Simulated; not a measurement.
## Y₅Ge₃, one structure, two calculations

Cell: a computed structure from the Materials Project (it need not be an observed phase).

Space group P6_3/mcm (No. 193); a = 8.4932, c = 6.4454 Å, γ = 120.00°.

| site | Wyckoff | site symmetry | x | y | z |
| --- | --- | --- | --- | --- | --- |
| Y1 | 6g | m2m | 0.0000 | 0.7570 | 0.7500 |
| Y7 | 4d | 3.2 | 0.3333 | 0.6667 | 0.5000 |
| Ge | 6g | m2m | 0.3934 | 0.0000 | 0.7500 |

One atom of each set is listed.

First run. Method: Kohn–Sham DFT, PBE, plane waves and PAW, scalar-relativistic, 420 eV cutoff, Γ-centred 4×4×5 k-points, Fermi–Dirac smearing 0.05 eV.

```csv
site,V_zz (10²¹ V/m²),η
Y1,-5.90,0.65
Y7,0.045,0.00
Ge,7.91,0.07
```

Second run. The same atoms and settings, except that the functional is r2SCAN, the cutoff is 500 eV and the mesh is 5×5×5.

(1) What does the second run give?

## Answers

(1) 

| site | V_zz | η | change of V_zz |
| --- | --- | --- | --- |
| Y1 | -6.08 | 0.67 | -0.18 |
| Y7 | 0.41 | 0.00 | +0.36 |
| Ge | 7.64 | 0.08 | -0.27 |

The largest change of V_zz is on Y7, from 0.045 to 0.41. In per cent, |V_zz| changes by +3 on Y, -3 on Ge (all sites that start above 2).

Without spin–orbit coupling (the program notes it for Y) the gradients can shift by some per cent, and by up to a factor of two, as the program warns.

Of two timed runs behind this (inputs of 16 atoms), the shorter took 66 s of wall time and the longer 2.2 min, on one thread of Intel Xeon Platinum 8259CL (Skylake/Cascade Lake). Launch command: `dft run input.yaml --threads 1 --pin off --max-ram 2560MiB --backend cpu --events-out ev --progress --plain --runs-dir out`. The hosts were shared, so the times are rough. The program was a development build.
